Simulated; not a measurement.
**Al2Ru: elastic constants**

This session takes Al2Ru and sets out to relax the cell, relax to small forces and stress and get the elastic tensor.

Program: an electronic-structure code. Level of theory: DFT PBE, scalar-relativistic, plane waves, PAW. These are calculated values, not measurements.

## Step 1: The starting structure

The structure is tetragonal, space group I4/mmm (No. 139). The conventional cell has a = 3.121 Å, b = 3.121 Å, c = 8.444 Å, α = 90.00°, β = 90.00°, γ = 90.00°. Around Al (site symmetry 4mm) lie 5 Ru at 2.58 to 2.88 Å and 5 Al at 2.69 Å. Ru (site symmetry 4/mmm) is surrounded by 10 Al at 2.58 to 2.88 Å.

As a file:

```cif
data_structure
_symmetry_space_group_name_H-M 'P 1'
_symmetry_Int_Tables_number 1
_cell_length_a 4.7638
_cell_length_b 4.7638
_cell_length_c 4.7638
_cell_angle_alpha 141.758
_cell_angle_beta 141.758
_cell_angle_gamma 55.193
_cell_volume 41.12
loop_
_atom_site_label
_atom_site_type_symbol
_atom_site_fract_x
_atom_site_fract_y
_atom_site_fract_z
_atom_site_occupancy
Al1 Al 0.65920 0.65920 0.00000 1
Al2 Al 0.34080 0.34080 0.00000 1
Ru1 Ru 0.00000 0.00000 0.00000 1
```

The structure comes from the Materials Project (structure only).

## Step 2: Quick check of gap, pressure and forces

Input file input.yaml:

```yaml
crystal:
  lattice:
    - [-1.56042162, 1.56042162, 4.22180559]
    - [1.56042162, -1.56042162, 4.22180559]
    - [1.56042162, 1.56042162, -4.22180559]
  atoms:
    - { symbol: Al, position: [0.65920219, 0.65920219, 0.0] }
    - { symbol: Al, position: [0.34079781, 0.34079781, 0.0] }
    - { symbol: Ru, position: [0.0, 0.0, 0.0] }
basis:
  ecutwfc: 420
kpoints:
  mp_grid: { grid: [8, 8, 8] }
hamiltonian:
  xc: pbe
scf:
  occupations: { method: gaussian, width: 0.1 }
output:
  forces: true
  stress: true
  eigenvalues: true
```

Command:

```sh
$ dft run input.yaml --threads 1 --pin off --max-ram 2560MiB --backend cpu --events-out ev --progress --plain --runs-dir out
```

What it wrote, cut to the lines that bear on the results:

```text
[...]
SCF converged after 6 iterations
Free energy (F): -6955.668457 eV
[...]
E sigma→0 (E₀):  -6955.667677 eV
Entropy (-TS):   -0.001560 eV (-0.520 meV/atom)
Fermi energy:    14.160825 eV
[...]
--- Forces (eV/Å), atoms counted from 1 ---
  atom   1  Al    -0.00000000     0.00000000     0.03757161
  atom   2  Al    -0.00000000    -0.00000000    -0.03757161
  atom   3  Ru     0.00000000     0.00000000     0.00000000
[...]
--- Stress (GPa, compression-positive) ---
        4.318279       0.000000      -0.000000
        0.000000       4.318279      -0.000000
        0.000000       0.000000       3.338455
  P = ⅓ Tr σ = 3.9917 GPa (39.917 kbar)
--- Band table (eV; the first three rows and the last of 59) ---
  k-point 0: bands = ["-58.4710", "-28.4911", "-28.4911", "-28.4216", "3.2029", "8.7006", "10.3240", "12.1240", "12.1240", "12.1349", "13.1543", "16.5159", "18.7615", "20.2454", "20.2454"]
[...]
```

Run time: 3.1 s. Hardware: 1 thread of Arm Neoverse N1, shared host; peak memory 0.31 GiB.

From the probe: pressure 4.0 GPa, largest force 0.04 eV/Å, gap on this mesh none (metal). The gap decides the next run's mesh: 18×18×18 points.

## Step 3: The relaxation

input.yaml, as its differences from that of step 2:

```diff
@@ -12,3 +12,3 @@
 kpoints:
-  mp_grid: { grid: [8, 8, 8] }
+  mp_grid: { grid: [18, 18, 18] }
 hamiltonian:
@@ -21 +21,10 @@
   eigenvalues: true
+  write_density: true
+  write_potential: true
+  elf: true
+  volumetric_format: npy
+relax:
+  adjacent_minimum: "off"
+  f_tol: 0.005
+  max_steps: 80
+  cell: { stress_tol: 0.05 }
```

Command:

```sh
$ dft run input.yaml --threads 1 --pin off --max-ram 2560MiB --backend cpu --events-out ev --progress --plain --runs-dir out
```

What it wrote:

```text
Warning: RAYON_NUM_THREADS=1 ignored (pool sized by the plan → 1); use --threads N
Engine: dft, aarch64-unknown-linux-gnu
Pseudopotentials: kind: paw
Pseudopotential: Al, paw, valence charge 3, recommended cutoff 420 eV (normal), Al.paw
Pseudopotential: Ru, paw, valence charge 16, recommended cutoff 420 eV (normal), Ru.paw
Functional definition: PBE
  parameter kappa = 0.804
  parameter beta = 0.06672455060314922
  exchange = pbe_x(kappa = kappa, mu = beta*pi^2/3)
  correlation = pbe_c(beta = beta)
Crystal: 3 atoms, lattice volume = 41.119 Å³
Basis set: ecut = 420 eV, 795 PW (Γ), exchange–correlation on 64×64×64 points (8 copies of the dense FFT grid, shifted against one another)
Bands: 15, of which v1, the nominal top of the filled ones, is band 11 counted from 1 (10 counted from 0)
Symmetry: 16 space group operations
Space group: I4/mmm (ITA 139), of the structure as read, at distance tolerance 3.5e-5 Å
k-points: 480 of 5832
Non-local potential: Al, projectors of the file, l = 0: 2, l = 1: 2, l = 2: 1
Non-local potential: Ru, projectors of the file, l = 0: 3, l = 1: 2, l = 2: 2, l = 3: 1
PAW form: soft (Blöchl's): semilocal exchange-correlation on the pseudo side does not see the compensation charge
PAW one-centre angular grid: Al, 110 points (default); XC on 64 Gauss nodes
PAW one-centre angular grid: Ru, 590 points (default); XC on 64 Gauss nodes
Initial density: superposition of atomic densities (neutral atoms: chi_scale 0, normalization atom), corrected by the library's trained network
Initial wavefunctions: pseudopotential atomic-orbital guess
Functional: x = pbe(κ = 0.804, μ = 0.2195149727645171), c = pbe(β = 0.06672455060314922)
SCF iter   1: F=—  HF=-6955.671763 eV  |F-HF|=—  |Δ(HF+E_count)|=         —  Δρ=5.66e-3  dr2=1.71e-2  ethr=1.77e-3  ⟨swp⟩=5.2  Hψ=38664  notcnv=0
preconditioner: auto → Kerker (q_TF=auto, 2.458 Å⁻¹)  [metal: Δε(μ)=0.084 eV  Ē_g=7.310 eV  σ=0.100 eV  W_gap=0.44  n_scr=10 (ndim 8)  ℏωp=21.7 eV  f_vac=0.000  D(μ)=0.13/eV (n_scr^D=0)]
SCF iter   2: F=—  HF=-6955.669504 eV  |F-HF|=—  |Δ(HF+E_count)|=   2.26e-3  Δρ=2.92e-3  dr2=5.29e-3  ethr=7.76e-5  ⟨swp⟩=1.1  Hψ=11084  notcnv=0
SCF iter   3: F=—  HF=-6955.668368 eV  |F-HF|=—  |Δ(HF+E_count)|=   1.14e-3  Δρ=5.09e-4  dr2=1.60e-4  ethr=2.40e-5  ⟨swp⟩=2.1  Hψ=10935  notcnv=0
SCF iter   4: F=—  HF=-6955.668318 eV  |F-HF|=—  |Δ(HF+E_count)|=   4.98e-5  Δρ=9.33e-5  dr2=3.20e-6  ethr=7.29e-7  ⟨swp⟩=2.5  Hψ=10936  notcnv=0
SCF iter   5: F=—  HF=-6955.668310 eV  |F-HF|=—  |Δ(HF+E_count)|=   8.07e-6  Δρ=2.52e-5  dr2=2.40e-7  ethr=1.45e-8  ⟨swp⟩=2.0  Hψ=10506  notcnv=0
SCF iter   6: F=-6955.668310 eV  HF=-6955.668310 eV  |F-HF|=5.77e-10  |Δ(HF+E_count)|=   3.38e-8  Δρ=4.66e-6  dr2=5.26e-9  ethr=4.55e-10  ⟨swp⟩=7.7  Hψ=43396  notcnv=0
SCF 1 converged in 6 iterations: F = -6955.668310 eV  dr2 = 5.26e-9
relax step   1: F+E_penalty+E_count = -6955.66830978 eV  Δ(F+E_penalty+E_count) = +0.000e0 eV  max|allowed force component| = 5.238e-2 eV/Å  Δτ_max = 0.0000 Å  P = +3.994 GPa  Ω = 41.119 Å³  (6 SCF iters, dr2 threshold 1.00e-7 eV, accepted)
Crystal: 3 atoms, lattice volume = 42.215 Å³
Initial density: handed on by an earlier stage of this run
Initial wavefunctions: those handed on with the density
iter 1 solved again at ethr=3.28e-5 eV; its pass at ethr=3.10e-3 eV (dr2=7.21e-3 eV) is discarded
SCF iter   1: F=—  HF=-6955.680553 eV  |F-HF|=—  |Δ(HF+E_count)|=         —  Δρ=3.56e-3  dr2=8.15e-3  ethr=3.28e-5  ⟨swp⟩=2.0  Hψ=43450  notcnv=0
preconditioner: auto → Kerker (q_TF=auto, 2.447 Å⁻¹)  [metal: Δε(μ)=0.026 eV  Ē_g=7.159 eV  σ=0.100 eV  W_gap=0.15  n_scr=10 (ndim 8)  ℏωp=21.4 eV  f_vac=0.000  D(μ)=0.34/eV (n_scr^D=0)]
SCF iter   2: F=—  HF=-6955.679336 eV  |F-HF|=—  |Δ(HF+E_count)|=   1.22e-3  Δρ=1.63e-3  dr2=1.66e-3  ethr=3.28e-5  ⟨swp⟩=1.0  Hψ=7200  notcnv=0
SCF iter   3: F=—  HF=-6955.679068 eV  |F-HF|=—  |Δ(HF+E_count)|=   2.68e-4  Δρ=2.76e-4  dr2=1.91e-5  ethr=7.53e-6  ⟨swp⟩=2.2  Hψ=8735  notcnv=0
SCF iter   4: F=—  HF=-6955.679064 eV  |F-HF|=—  |Δ(HF+E_count)|=   3.74e-6  Δρ=4.91e-5  dr2=1.35e-6  ethr=8.68e-8  ⟨swp⟩=2.1  Hψ=10415  notcnv=0
iter 5 did not close the SCF: its close was put off for the readings that it lacked (scf_convergence_deferred on its scf_iter line)
SCF iter   5: F=-6955.679064 eV  HF=-6955.679064 eV  |F-HF|=2.41e-8  |Δ(HF+E_count)|=   1.34e-7  Δρ=9.68e-6  dr2=3.64e-8  ethr=6.13e-9  ⟨swp⟩=2.4  Hψ=10234  notcnv=0
SCF iter   6: F=-6955.679064 eV  HF=-6955.679064 eV  |F-HF|=5.52e-10  |Δ(HF+E_count)|=   7.02e-9  Δρ=1.57e-6  dr2=1.24e-9  ethr=1.65e-10  ⟨swp⟩=5.0  Hψ=39255  notcnv=0
SCF 2 converged in 6 iterations: F = -6955.679064 eV  dr2 = 1.24e-9
relax step   2: F+E_penalty+E_count = -6955.67906421 eV  Δ(F+E_penalty+E_count) = -1.075e-2 eV  max|allowed force component| = 5.186e-2 eV/Å  Δτ_max = 0.0017 Å  P = -0.635 GPa  Ω = 42.215 Å³  energy of the carried Pulay correction = -4.768e-4 eV  (6 SCF iters, dr2 threshold 3.00e-7 eV, accepted)
Crystal: 3 atoms, lattice volume = 42.052 Å³
iter 1 solved again at ethr=1.54e-6 eV; its pass at ethr=3.10e-3 eV (dr2=3.39e-4 eV) is discarded
SCF iter   1: F=—  HF=-6955.679711 eV  |F-HF|=—  |Δ(HF+E_count)|=         —  Δρ=6.70e-4  dr2=3.21e-4  ethr=1.54e-6  ⟨swp⟩=3.0  Hψ=41375  notcnv=0
preconditioner: auto → Kerker (q_TF=auto, 2.449 Å⁻¹)  [metal: Δε(μ)=0.003 eV  Ē_g=7.174 eV  σ=0.100 eV  W_gap=0.02  n_scr=10 (ndim 8)  ℏωp=21.4 eV  f_vac=0.000  D(μ)=0.26/eV (n_scr^D=0)]
SCF iter   2: F=—  HF=-6955.679669 eV  |F-HF|=—  |Δ(HF+E_count)|=   4.21e-5  Δρ=2.95e-4  dr2=6.72e-5  ethr=1.46e-6  ⟨swp⟩=1.0  Hψ=7200  notcnv=0
SCF iter   3: F=—  HF=-6955.679650 eV  |F-HF|=—  |Δ(HF+E_count)|=   1.94e-5  Δρ=5.49e-5  dr2=2.71e-6  ethr=3.05e-7  ⟨swp⟩=1.2  Hψ=7343  notcnv=0
iter 4 did not close the SCF: its close was put off for the readings that it lacked (scf_convergence_deferred on its scf_iter line)
SCF iter   4: F=-6955.679649 eV  HF=-6955.679650 eV  |F-HF|=5.55e-8  |Δ(HF+E_count)|=   4.94e-7  Δρ=1.22e-5  dr2=8.28e-8  ethr=1.23e-8  ⟨swp⟩=1.8  Hψ=7916  notcnv=0
iter 5 did not close the SCF: its close was put off for the readings that it lacked (scf_convergence_deferred on its scf_iter line)
SCF iter   5: F=-6955.679649 eV  HF=-6955.679649 eV  |F-HF|=2.71e-9  |Δ(HF+E_count)|=   2.80e-8  Δρ=2.58e-6  dr2=4.02e-9  ethr=3.76e-10  ⟨swp⟩=2.0  Hψ=11966  notcnv=0
SCF iter   6: F=-6955.679649 eV  HF=-6955.679649 eV  |F-HF|=8.19e-12  |Δ(HF+E_count)|=  8.99e-10  Δρ=4.94e-7  dr2=7.26e-11  ethr=1.83e-11  ⟨swp⟩=4.3  Hψ=35405  notcnv=0
SCF 3 converged in 6 iterations: F = -6955.679649 eV  dr2 = 7.26e-11
relax step   3: F+E_penalty+E_count = -6955.67964948 eV  Δ(F+E_penalty+E_count) = -5.853e-4 eV  max|allowed force component| = 8.964e-3 eV/Å  Δτ_max = 0.0024 Å  P = -0.038 GPa  Ω = 42.052 Å³  energy of the carried Pulay correction = -4.065e-4 eV  (6 SCF iters, dr2 threshold 3.00e-7 eV, accepted)
Crystal: 3 atoms, lattice volume = 42.036 Å³
iter 1 solved again at ethr=9.70e-8 eV; its pass at ethr=3.10e-3 eV (dr2=2.13e-5 eV) is discarded
SCF iter   1: F=—  HF=-6955.679683 eV  |F-HF|=—  |Δ(HF+E_count)|=         —  Δρ=1.51e-4  dr2=2.17e-5  ethr=9.70e-8  ⟨swp⟩=2.0  Hψ=40862  notcnv=0
preconditioner: auto → Kerker (q_TF=auto, 2.449 Å⁻¹)  [metal: Δε(μ)=0.007 eV  Ē_g=7.177 eV  σ=0.100 eV  W_gap=0.04  n_scr=10 (ndim 8)  ℏωp=21.4 eV  f_vac=0.000  D(μ)=0.27/eV (n_scr^D=0)]
SCF iter   2: F=—  HF=-6955.679674 eV  |F-HF|=—  |Δ(HF+E_count)|=   9.34e-6  Δρ=6.97e-5  dr2=5.66e-6  ethr=9.70e-8  ⟨swp⟩=1.0  Hψ=7200  notcnv=0
SCF iter   3: F=—  HF=-6955.679672 eV  |F-HF|=—  |Δ(HF+E_count)|=   1.25e-6  Δρ=1.70e-5  dr2=3.64e-7  ethr=2.57e-8  ⟨swp⟩=2.0  Hψ=7731  notcnv=0
iter 4 did not close the SCF: its close was put off for the readings that it lacked (scf_convergence_deferred on its scf_iter line)
SCF iter   4: F=-6955.679672 eV  HF=-6955.679672 eV  |F-HF|=1.02e-8  |Δ(HF+E_count)|=   1.19e-7  Δρ=3.88e-6  dr2=1.34e-8  ethr=1.65e-9  ⟨swp⟩=1.1  Hψ=7310  notcnv=0
iter 5 did not close the SCF: its close was put off for the readings that it lacked (scf_convergence_deferred on its scf_iter line)
SCF iter   5: F=-6955.679672 eV  HF=-6955.679672 eV  |F-HF|=7.82e-11  |Δ(HF+E_count)|=   6.14e-9  Δρ=1.00e-6  dr2=2.57e-10  ethr=6.09e-11  ⟨swp⟩=2.1  Hψ=10278  notcnv=0
SCF iter   6: F=-6955.679672 eV  HF=-6955.679672 eV  |F-HF|=2.00e-11  |Δ(HF+E_count)|=  5.09e-11  Δρ=2.65e-7  dr2=2.72e-11  ethr=1.17e-12  ⟨swp⟩=4.0  Hψ=33510  notcnv=0
SCF 4 converged in 6 iterations: F = -6955.679672 eV  dr2 = 2.72e-11
relax step   4: F+E_penalty+E_count = -6955.67967217 eV  Δ(F+E_penalty+E_count) = -2.269e-5 eV  max|allowed force component| = 4.027e-3 eV/Å  Δτ_max = 0.0006 Å  P = +0.015 GPa  Ω = 42.036 Å³  energy of the carried Pulay correction = -3.998e-4 eV  (6 SCF iters, accepted)
Initial wavefunctions: pseudopotential atomic-orbital guess (no wavefunctions were taken with the density)
iter 1 solved again at ethr=5.14e-8 eV; its pass at ethr=3.10e-3 eV (dr2=1.13e-5 eV) is discarded
SCF iter   1: F=—  HF=-6955.680096 eV  |F-HF|=—  |Δ(HF+E_count)|=         —  Δρ=4.52e-5  dr2=1.05e-7  ethr=5.14e-8  ⟨swp⟩=3.0  Hψ=58310  notcnv=0
preconditioner: auto → Kerker (q_TF=auto, 2.449 Å⁻¹)  [metal: Δε(μ)=0.008 eV  Ē_g=7.178 eV  σ=0.100 eV  W_gap=0.04  n_scr=10 (ndim 8)  ℏωp=21.4 eV  f_vac=0.000  D(μ)=0.27/eV (n_scr^D=0)]
SCF iter   2: F=—  HF=-6955.680090 eV  |F-HF|=—  |Δ(HF+E_count)|=   6.38e-6  Δρ=2.32e-5  dr2=2.42e-8  ethr=4.76e-10  ⟨swp⟩=2.1  Hψ=10963  notcnv=0
SCF iter   3: F=—  HF=-6955.680090 eV  |F-HF|=—  |Δ(HF+E_count)|=   1.30e-7  Δρ=1.74e-6  dr2=3.71e-10  ethr=1.10e-10  ⟨swp⟩=2.3  Hψ=11511  notcnv=0
iter 4 did not close the SCF: its close was put off for the readings that it lacked (scf_convergence_deferred on its scf_iter line)
SCF iter   4: F=-6955.680090 eV  HF=-6955.680090 eV  |F-HF|=5.46e-12  |Δ(HF+E_count)|=  5.62e-10  Δρ=2.23e-7  dr2=9.22e-12  ethr=1.69e-12  ⟨swp⟩=2.7  Hψ=12384  notcnv=0
iter 5 did not close the SCF: its close was put off for the readings that it lacked (scf_convergence_deferred on its scf_iter line)
SCF iter   5: F=-6955.680090 eV  HF=-6955.680090 eV  |F-HF|=9.09e-13  |Δ(HF+E_count)|=  3.64e-12  Δρ=5.41e-8  dr2=1.33e-12  ethr=1.00e-12  ⟨swp⟩=1.0  Hψ=7200  notcnv=0
iter 6 did not close the SCF: its close was put off for the readings that it lacked (scf_convergence_deferred on its scf_iter line)
SCF iter   6: F=-6955.680090 eV  HF=-6955.680090 eV  |F-HF|=1.82e-12  |Δ(HF+E_count)|=  9.09e-13  Δρ=9.73e-9  dr2=6.19e-14  ethr=1.00e-12  ⟨swp⟩=1.0  Hψ=7200  notcnv=0
iter 7 did not close the SCF: its close was put off for the readings that it lacked (scf_convergence_deferred on its scf_iter line)
SCF iter   7: F=-6955.680090 eV  HF=-6955.680090 eV  |F-HF|=9.09e-13  |Δ(HF+E_count)|=  1.82e-12  Δρ=2.03e-9  dr2=1.51e-15  ethr=1.00e-12  ⟨swp⟩=1.0  Hψ=7200  notcnv=0
SCF iter   8: F=-6955.680090 eV  HF=-6955.680090 eV  |F-HF|=1.82e-12  |Δ(HF+E_count)|=    0.00e0  Δρ=7.81e-10  dr2=3.90e-16  ethr=1.00e-12  ⟨swp⟩=2.0  Hψ=21277  notcnv=0
SCF 5 converged in 8 iterations: F = -6955.680090 eV  dr2 = 3.90e-16
relax step   5: F+E_penalty+E_count = -6955.68008972 eV  Δ(F+E_penalty+E_count) = -4.176e-4 eV  max|allowed force component| = 3.922e-3 eV/Å  Δτ_max = 0.0000 Å  P = +0.024 GPa  Ω = 42.036 Å³  stress off target by 3.11e-2 GPa  SCF on the basis re-selected at this cell (its energy is not comparable with the rows above)  (8 SCF iters)
basis re-selected at this cell: Δ(F+E_penalty+E_count) = -4.176e-4 eV, ΔP = +0.009 GPa vs the last step (what re-selecting the basis moved, of the pressure what is left beyond the Pulay correction that the steps carried, after the strain that the cell walked since its last selection, with what the two solves' SCF thresholds leave and, on support functions, any second-order correction that the steps lacked; it is no measure of the basis error at this ecutwfc). This SCF's stress stands 3.11e-2 GPa from its target on what of the cell is left free (relax.cell.stress_tol is 5.00e-2 GPa) and its largest allowed force component is 3.92e-3 eV/Å (relax.f_tol is 5.00e-3 eV/Å): within both
SCF converged after 8 iterations
Free energy (F): -6955.680090 eV
Harris-Foulkes:  -6955.680090 eV  (|F-HF|=1.82e-12)
Internal energy: -6955.678734 eV  (E = F + TS)
E sigma→0 (E₀):  -6955.679412 eV
Entropy (-TS):   -0.001356 eV (-0.452 meV/atom)
Fermi energy:    13.748141 eV
--- Per-component energies (eV) ---
  E_band       = -151.021192
  E_kinetic    = 565.195875
  E_local      = -2159.821145  (includes V_loc(G=0)·N_el)
  E_nonlocal   = 363.820460
  E_hartree    = 804.918441
  E_xc         = -272.340043
  E_vxc        = -300.184282  (∫ρ·V_xc dr)
  E_paw        = -4396.209757  (= ΣΔE_a)
  E_vpaw       = -229.868804  (= ΣTr[D̂ρ^β])
  E_aug_tail   = -0.000178  (compensation charges beyond the density's cutoff)
  E_ewald      = -1861.242386
  E_smearing   = -0.001356  (= −TS)
  E_closure    = -0.000000  (closes the sum)
  Σ components = -6955.680090   (vs F -6955.680090, Δ=0.00e0)
--- Forces (eV/Å), atoms counted from 1 ---
  atom   1  Al     0.00000000     0.00000000     0.00392223
  atom   2  Al     0.00000000    -0.00000000    -0.00392223
  atom   3  Ru    -0.00000000     0.00000000     0.00000000
  max |Σ_I F_I| component: 1.39e-17 eV/Å
--- Stress (GPa, compression-positive) ---
        0.031080       0.000000       0.000000
        0.000000       0.031080       0.000000
        0.000000      -0.000000       0.011215
  P = ⅓ Tr σ = 0.0245 GPa (0.245 kbar)
--- Band table (eV; the first three rows and the last of 480) ---
  k-point 0: bands = ["-58.8376", "-28.8594", "-28.8594", "-28.7748", "2.9792", "8.4654", "10.0639", "11.7783", "11.7783", "11.8280", "12.7693", "16.1119", "18.4056", "19.7354", "19.7354"]
  k-point 1: bands = ["-58.8371", "-28.8628", "-28.8626", "-28.7741", "3.0787", "8.5516", "10.1062", "11.2575", "11.6473", "12.4255", "12.6431", "16.0909", "17.9778", "19.1184", "19.5518"]
  k-point 2: bands = ["-58.8358", "-28.8726", "-28.8717", "-28.7721", "3.3739", "8.7990", "10.2340", "10.8138", "11.2930", "12.2814", "13.0751", "16.0481", "17.3940", "18.1529", "19.1904"]
  k-point 479: bands = ["-58.8376", "-28.8595", "-28.8595", "-28.7770", "4.7840", "5.4554", "9.9041", "11.2230", "12.2132", "12.2132", "12.7945", "16.7890", "16.7890", "19.9756", "20.2115"]
--- Relaxed structure (4 steps of the walk, 4 accepted, 1 SCFs on fresh bases) ---
  F+E_penalty+E_count = -6955.68008972 eV   max|allowed force component| = 3.922e-3 eV/Å   (the final SCF, on the basis selected at the relaxed cell)
  cell:  # Å, volume = 42.0363 Å³
    - [-1.5748566846882979, 1.5748566846882979, 4.237236778257803]
    - [1.5748566846882979, -1.5748566846882979, 4.237236778257803]
    - [1.5748566846882979, 1.5748566846882979, -4.237236778257803]
  atoms:
    - { symbol: Al, position: [0.6593576076190719, 0.6593576076190719, -9.822226168124127e-36] }
    - { symbol: Al, position: [0.340642392380928, 0.340642392380928, -2.2137576040886093e-36] }
    - { symbol: Ru, position: [-2.1400838838829324e-20, -2.1400838838829312e-20, -5.7854854730320685e-36] }
```

Run time: 2.7 min. Hardware: 1 thread of Arm Neoverse N1, shared host; peak memory 0.57 GiB.

The steps of the relaxation:

```csv
step,E - E(step 1) (eV/cell),largest force component (eV/Å),pressure (GPa),volume (Å³)
1,0.0000,0.0524,3.99,41.12
2,-0.0108,0.0519,-0.63,42.22
3,-0.0113,0.0090,-0.04,42.05
4,-0.0114,0.0040,0.02,42.04
5,-0.0118,0.0039,0.02,42.04
```

Step 1 is the start. Step 5 repeats the geometry before it on a plane-wave basis chosen anew for that cell, so its energy need not be comparable with the rows above.

Lengths and angles in the start's conventional setting:

|  | before | after | change |
| --- | --- | --- | --- |
| a (Å) | 3.121 | 3.150 | +0.9 % |
| b (Å) | 3.121 | 3.150 | +0.9 % |
| c (Å) | 8.444 | 8.474 | +0.4 % |
| volume (Å³/atom) | 13.71 | 14.01 | +2.2 % |
| shortest distance (Å) | 2.584 | 2.605 | +0.8 % |
| space group (0.01 Å) | I4/mmm | I4/mmm | same |

Forces and stress were held to the start's 16 operations: a distortion of lower symmetry was not tested.

Axes a, b and c in the maps are those of this run's conventional cell (a, b, c = 3.150, 3.150, 8.474 Å).

Density in a lattice plane of the grid's cell (edges 3.15 and 8.47 Å, at 0.000 of the third edge), which holds Al and Ru.

Ten even steps from '0' (0.06 e/Å³) to '9' (10.09 e/Å³):
```
75100015
10000000
00000000
00000000
00000000
00000000
00000000
00000000
00000000
00000000
00000000
00000000
00000000
00000000
00000000
00000000
00000000
10000000
75100015
97100017
```
Columns run along the first of these edges and rows up along the second, over one cell in 8 and 20 even steps from the bottom left corner. Atoms in the plane (fractional): Al at (0.00, 0.66), Al at (0.00, 0.34), Ru at (0.00, 0.00).

ELF in the same plane.

Ten even steps from ' ' (0.02) to '@' (0.70):
```
%%@@==--++--==@@
++==--==**==--==
==++++++++++++++
@@@@##++==++##@@
######==--==####
    ==========  
..  ==**++**==  
  ..####**####..
++**##**++**##**
******++++++****
++**##**++**##**
  ..####**####..
..  ==**++**==  
    ==========  
######==--==####
@@@@##++==++##@@
==++++++++++++++
++==--==**==--==
%%@@==--++--==@@
..%%++::++::++%%
```
Columns run along the first of these edges and rows up along the second, over one cell in 8 and 20 even steps from the bottom left corner. Atoms in the plane (fractional): Al at (0.00, 0.66), Al at (0.00, 0.34), Ru at (0.00, 0.00).

Both are smooth fields of the valence electrons: close to the nuclei they are not physical.

Outside the cores ELF peaks at 0.75 on the Al–Ru line, 1.1 Å from Al; 0.54 beside Al, off the lines to its neighbours, 1.1 Å from Al.

(Continued in part 2 of 3.)
